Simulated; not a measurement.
Input and command of a plane-wave DFT calculation:

```yaml
crystal:
  lattice:
    - [4.1118857338, 0.0, 0.0]
    - [0.0, 4.1118857338, 0.0]
    - [0.0, 0.0, 4.1118857338]
  atoms:
    - { symbol: Sr, position: [0.0, 0.0, 0.0] }
    - { symbol: Tl, position: [0.5, 0.5, 0.5] }
basis:
  ecutwfc: 420
kpoints:
  mp_grid: { grid: [10, 10, 10] }
  band_path:
    path:
      - [[0.0, 0.0, 0.0], [0.0, 0.5, 0.0], [0.5, 0.5, 0.0], [0.0, 0.0, 0.0], [0.5, 0.5, 0.5], [0.0, 0.5, 0.0]]
      - [[0.5, 0.5, 0.5], [0.5, 0.5, 0.0]]
    npoints: 14
hamiltonian:
  xc: pbe
scf:
  occupations: { method: gaussian, width: 0.1 }
  n_extra_bands: 6
output:
  forces: true
  stress: true
  eigenvalues: true
  populations: true
  dos: { projected: true, de: 0.02, nscf_kmesh: { grid: [15, 15, 15] } }
  bader: true
```

```bash
dft run input.yaml --threads 1 --pin off --max-ram 2560MiB --backend cpu --events-out ev --progress --plain --runs-dir out
```

Processor: Intel(R) Xeon(R) Processor @ 2.50GHz (Skylake/Cascade Lake), 1 thread, on a host shared with other jobs.

How long does it run, and how much memory does it take?

About 40 s on 1 thread of Intel(R) Xeon(R) Processor @ 2.50GHz (Skylake/Cascade Lake), with other jobs on the host, peak memory 0.39 GiB. It solves 18 bands at 56 k points (the mesh reduced by the symmetry that the task leaves, which can be less than the crystal's) with about 1357 plane waves, in 6 SCF iterations.
